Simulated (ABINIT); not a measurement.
# TaC (Fm-3m) in ABINIT: single point with PBE

Aim: the single point of TaC with PBE.

All numbers are computed with ABINIT 10.8.3 (patched build); they aren't measurements. Logs are shortened: lines on timing, memory, paths and dates and some standing lists are left out, and cuts for length are marked. The log counts tension as positive stress, the text compression.

## (1) Starting point

It takes space group Fm-3m (No. 225, cubic). The conventional cell has a = 4.446 Å, b = 4.446 Å, c = 4.446 Å, α = 90.00°, β = 90.00°, γ = 90.00°. Around Ta (site symmetry m-3m) lie 6 C at 2.22 Å. Around C (site symmetry m-3m) lie 6 Ta at 2.22 Å.

## (2) Single point, PBE

Input file run.abi:

```
pp_dirpath "./"
pseudos "Ta.upf, C.upf"

acell 5.9409148474 5.9409148474 5.9409148474
rprim
     0.0000000000     0.7071067812     0.7071067812
     0.7071067812     0.0000000000     0.7071067812
     0.7071067812     0.7071067812     0.0000000000
ntypat 2
znucl 73 6
natom 2
typat 1 2
xred
     0.0000000000     0.0000000000     0.0000000000
     0.5000000000     0.5000000000     0.5000000000

ecut 31.0

kptopt 1
ngkpt 8 8 8
nshiftk 1
shiftk 0.0 0.0 0.0

ixc 11

nband 13
occopt 3
tsmear 0.00183747

nstep 100
tolvrs 1.0e-10

iomode 3
prtwf 0
prtden 0
prteig 0
prtebands 0
```

Potentials or basis: PseudoDojo NC SR PBE v0.4.1 standard.

Started as:

```
$ mpirun --bind-to none -np 4 abinit run.abi > log 2>&1
```

run.abo:

```text
.Version 10.8.3 of ABINIT
 Symmetries : space group Fm -3 m (#225); Bravais cF (face-center cubic)
================================================================================
 Values of the parameters that define the memory need of the present run
     intxc =       0    ionmov =       0      iscf =       7    lmnmax =       8
     lnmax =       8     mgfft =      30  mpssoang =       4    mqgrid =    3001
     natom =       2  nloc_mem =       1    nspden =       1   nspinor =       1
    nsppol =       1      nsym =      48    n1xccc =    2501    ntypat =       2
    occopt =       3   xclevel =       2
       mpw =        1243          nfft =       27000          nkpt =          29
================================================================================
================================================================================

--------------------------------------------------------------------------------
------------- Echo of variables that govern the present computation ------------
--------------------------------------------------------------------------------
 -outvars: echo values of preprocessed input variables --------
            acell      5.9409148474E+00  5.9409148474E+00  5.9409148474E+00 Bohr
              amu      1.80947900E+02  1.20110000E+01
             ecut      3.10000000E+01 Hartree
              ixc          11
         kptrlatt        8    0    0      0    8    0      0    0    8
          kptrlen      4.75273188E+01
            natom           2
            nband          13
            ngfft          30      30      30
             nkpt          29
            nstep         100
             nsym          48
           ntypat           2
           occopt           3
           prtden           0
        prtebands           0
           prteig           0
            prtwf           0
            rprim      0.0000000000E+00  7.0710678120E-01  7.0710678120E-01
                       7.0710678120E-01  0.0000000000E+00  7.0710678120E-01
                       7.0710678120E-01  7.0710678120E-01  0.0000000000E+00
          spgroup         225
           tolvrs      1.00000000E-10
           tsmear      1.83747000E-03 Hartree
            typat      1  2
           xangst      0.0000000000E+00  0.0000000000E+00  0.0000000000E+00
                       2.2229999985E+00  2.2229999985E+00  2.2229999985E+00
            xcart      0.0000000000E+00  0.0000000000E+00  0.0000000000E+00
                       4.2008611751E+00  4.2008611751E+00  4.2008611751E+00
             xred      0.0000000000E+00  0.0000000000E+00  0.0000000000E+00
                       5.0000000000E-01  5.0000000000E-01  5.0000000000E-01
            znucl       73.00000    6.00000

================================================================================

 chkinp: Checking input parameters for consistency.

================================================================================
== DATASET  1 ==================================================================

--- !DatasetInfo
iteration_state: {dtset: 1, }
dimensions: {natom: 2, nkpt: 29, mband: 13, nsppol: 1, nspinor: 1, nspden: 1, mpw: 1243, }
cutoff_energies: {ecut:  31.0, pawecutdg:  -1.0, }
electrons: {nelect:   1.70000000E+01, charge:   0.00000000E+00, occopt:   3.00000000E+00, tsmear:   1.83747000E-03, }
meta: {optdriver: 0, ionmov: 0, optcell: 0, iscf: 7, paral_kgb: 0, }
...

 Exchange-correlation functional for the present dataset will be:
  GGA: Perdew-Burke-Ernzerhof functional - ixc=11
  J.P.Perdew, K.Burke, M.Ernzerhof, PRL 77, 3865 (1996)

 Real(R)+Recip(G) space primitive vectors, cartesian coordinates (Bohr,Bohr^-1):
 R(1)=  0.0000000  4.2008612  4.2008612  G(1)= -0.1190232  0.1190232  0.1190232
 R(2)=  4.2008612  0.0000000  4.2008612  G(2)=  0.1190232 -0.1190232  0.1190232
 R(3)=  4.2008612  4.2008612  0.0000000  G(3)=  0.1190232  0.1190232 -0.1190232
 Unit cell volume ucvol=  1.4826717E+02 bohr^3
 Angles (23,13,12)=  6.00000000E+01  6.00000000E+01  6.00000000E+01 degrees

 getcut: wavevector=  0.0000  0.0000  0.0000  ngfft=  30  30  30
         ecut(hartree)=     31.000   => boxcut(ratio)=   2.01699

--- Pseudopotential description ------------------------------------------------
- pspini: atom type   1  psp file is ./Ta.upf
12 -101130 3 -1 1450                          pspcod,pspxc,lmax,lloc,mmax
     nproj     2     2     2     2

- pspini: atom type   2  psp file is ./C.upf
12 -101130 1 -1 1248                          pspcod,pspxc,lmax,lloc,mmax
     nproj     2     2     0     0

   4.41993434E+02                                ecore*ucvol(ha*bohr**3)
--------------------------------------------------------------------------------

================================================================================

--- !BeginCycle
iteration_state: {dtset: 1, }
solver: {iscf: 7, nstep: 100, nline: 4, wfoptalg: 0, }
tolerances: {tolvrs: 1.00E-10, }
...

     iter   Etot(hartree)      deltaE(h)  residm     vres2
 ETOT  1  -70.988703678335    -7.099E+01 1.149E-01 5.323E+02
 ETOT  2  -70.942988683108     4.571E-02 1.060E-02 7.300E+02
 ETOT  3  -71.169562895923    -2.266E-01 1.234E-02 4.706E-01
 ETOT  4  -71.169827658613    -2.648E-04 4.413E-03 8.092E-02
 ETOT  5  -71.169827012774     6.458E-07 5.608E-04 5.543E-02
 ETOT  6  -71.169844417588    -1.740E-05 1.804E-03 5.215E-03
 ETOT  7  -71.169846200717    -1.783E-06 1.897E-04 4.261E-05
 ETOT  8  -71.169846214880    -1.416E-08 3.703E-04 1.962E-07
 ETOT  9  -71.169846214943    -6.361E-11 6.129E-05 1.249E-10
 ETOT 10  -71.169846214945    -1.506E-12 1.273E-04 3.521E-11

 At SCF step   10       vres2   =  3.52E-11 < tolvrs=  1.00E-10 =>converged.

 Cartesian components of stress tensor (hartree/bohr^3)
  sigma(1 1)= -1.75688279E-04  sigma(3 2)=  0.00000000E+00
  sigma(2 2)= -1.75688279E-04  sigma(3 1)=  0.00000000E+00
  sigma(3 3)= -1.75688279E-04  sigma(2 1)=  0.00000000E+00

--- !ResultsGS
iteration_state: {dtset: 1, }
comment   : Summary of ground state results
lattice_vectors:
- [  0.0000000,   4.2008612,   4.2008612, ]
- [  4.2008612,   0.0000000,   4.2008612, ]
- [  4.2008612,   4.2008612,   0.0000000, ]
lattice_lengths: [   5.94091,    5.94091,    5.94091, ]
lattice_angles: [ 60.000,  60.000,  60.000, ] # degrees, (23, 13, 12)
lattice_volume:   1.4826717E+02
convergence: {deltae: -1.506E-12, res2:  3.521E-11, residm:  1.273E-04, diffor: null, }
etotal    :  -7.11698462E+01
entropy   :   0.00000000E+00
fermie    :   5.67164871E-01
cartesian_stress_tensor: # hartree/bohr^3
- [ -1.75688279E-04,   0.00000000E+00,   0.00000000E+00, ]
- [  0.00000000E+00,  -1.75688279E-04,   0.00000000E+00, ]
- [  0.00000000E+00,   0.00000000E+00,  -1.75688279E-04, ]
pressure_GPa:   5.1689E+00
xred      :
- [  0.0000E+00,   0.0000E+00,   0.0000E+00, Ta]
- [  5.0000E-01,   5.0000E-01,   5.0000E-01,  C]
cartesian_forces: # hartree/bohr
- [ -0.00000000E+00,  -0.00000000E+00,  -0.00000000E+00, ]
- [ -0.00000000E+00,  -0.00000000E+00,  -0.00000000E+00, ]
force_length_stats: {min:   0.00000000E+00, max:   0.00000000E+00, mean:   0.00000000E+00, }
...

 Integrated electronic density in atomic spheres:
 ------------------------------------------------
 Atom  Sphere_radius  Integrated_density
    1        2.00000          9.22054689
    2        2.00000          4.07513000
================================================================================

 ----iterations are completed or convergence reached----

 Mean square residual over all n,k,spin=   35.614E-08; max=  12.727E-05
 reduced coordinates (array xred) for    2 atoms
       0.000000000000      0.000000000000      0.000000000000
       0.500000000000      0.500000000000      0.500000000000
 rms dE/dt=  0.0000E+00; max dE/dt=  0.0000E+00; dE/dt below (all hartree)
    1       0.000000000000      0.000000000000      0.000000000000
    2       0.000000000000      0.000000000000      0.000000000000

 cartesian coordinates (angstrom) at end:
    1      0.00000000000000     0.00000000000000     0.00000000000000
    2      2.22299999853699     2.22299999853699     2.22299999853699

 cartesian forces (hartree/bohr) at end:
    1     -0.00000000000000    -0.00000000000000    -0.00000000000000
    2     -0.00000000000000    -0.00000000000000    -0.00000000000000
 frms,max,avg= 0.0000000E+00 0.0000000E+00   0.000E+00  0.000E+00  0.000E+00 h/b

 cartesian forces (eV/Angstrom) at end:
    1     -0.00000000000000    -0.00000000000000    -0.00000000000000
    2     -0.00000000000000    -0.00000000000000    -0.00000000000000
 frms,max,avg= 0.0000000E+00 0.0000000E+00   0.000E+00  0.000E+00  0.000E+00 e/A
 length scales=  5.940914847400  5.940914847400  5.940914847400 bohr
              =  3.143796747027  3.143796747027  3.143796747027 angstroms
 Fermi (or HOMO) energy (hartree) =   0.56716   Average Vxc (hartree)=  -0.50251
 Eigenvalues (hartree) for nkpt=  29  k points:
 kpt#   1, nband= 13, wtk=  0.00195, kpt=  0.0000  0.0000  0.0000 (reduced coord)
  -1.96798   -0.72723   -0.72723   -0.72723    0.01461    0.51145    0.51145    0.51145
   0.54150    0.54150    0.54150    0.58530    0.58530
      occupation numbers for kpt#   1
   2.00000    2.00000    2.00000    2.00000    2.00000    2.00000    2.00000    2.00000
   2.00000    2.00000    2.00000    0.00010    0.00010
 prteigrs : prtvol=0 or 1, do not print more k-points.

--- !EnergyTerms
iteration_state     : {dtset: 1, }
comment             : Components of total free energy in Hartree
kinetic             :  2.12626919311479E+01
hartree             :  7.18388694790930E+00
xc                  : -1.69952127252742E+01
Ewald energy        : -5.72222970273363E+01
psp_core            :  2.98106079203050E+00
local_psp           : -3.28187098680671E+01
non_local_psp       :  4.43900080277894E+00
internal            : -7.11695791468109E+01
'-kT*entropy'       : -2.67068133851329E-04
total_energy        : -7.11698462149447E+01
total_energy_eV     : -1.93663017442193E+03
band_energy         : -5.35969536781631E+00
...

 Cartesian components of stress tensor (hartree/bohr^3)
  sigma(1 1)= -1.75688279E-04  sigma(3 2)=  0.00000000E+00
  sigma(2 2)= -1.75688279E-04  sigma(3 1)=  0.00000000E+00
  sigma(3 3)= -1.75688279E-04  sigma(2 1)=  0.00000000E+00

-Cartesian components of stress tensor (GPa)         [Pressure=  5.1689E+00 GPa]
- sigma(1 1)= -5.16892761E+00  sigma(3 2)=  0.00000000E+00
- sigma(2 2)= -5.16892761E+00  sigma(3 1)=  0.00000000E+00
- sigma(3 3)= -5.16892761E+00  sigma(2 1)=  0.00000000E+00

== END DATASET(S) ==============================================================
================================================================================

 -outvars: echo values of variables after computation  --------
            acell      5.9409148474E+00  5.9409148474E+00  5.9409148474E+00 Bohr
           etotal     -7.1169846215E+01
            fcart     -0.0000000000E+00 -0.0000000000E+00 -0.0000000000E+00
                      -0.0000000000E+00 -0.0000000000E+00 -0.0000000000E+00
            rprim      0.0000000000E+00  7.0710678120E-01  7.0710678120E-01
                       7.0710678120E-01  0.0000000000E+00  7.0710678120E-01
                       7.0710678120E-01  7.0710678120E-01  0.0000000000E+00
           strten     -1.7568827860E-04 -1.7568827860E-04 -1.7568827860E-04
                       0.0000000000E+00  0.0000000000E+00  0.0000000000E+00
           xangst      0.0000000000E+00  0.0000000000E+00  0.0000000000E+00
                       2.2229999985E+00  2.2229999985E+00  2.2229999985E+00
             xred      0.0000000000E+00  0.0000000000E+00  0.0000000000E+00
                       5.0000000000E-01  5.0000000000E-01  5.0000000000E-01
 Calculation completed.
```

It took 6.3 s on 4 MPI ranks of Arm Neoverse V1, shared host; peak memory 0.24 GiB.

What came out:

* Free energy: -1936.6302 eV
* Band gap on the k mesh: none (metal or under the smearing width)
* Valence electrons inside the program's atomic spheres: Ta 9.22; C 4.08

Caveat: the cutoff is too short for stress, so the log's stress isn't used. Spin-orbit coupling is left out, which matters for the levels of Ta.
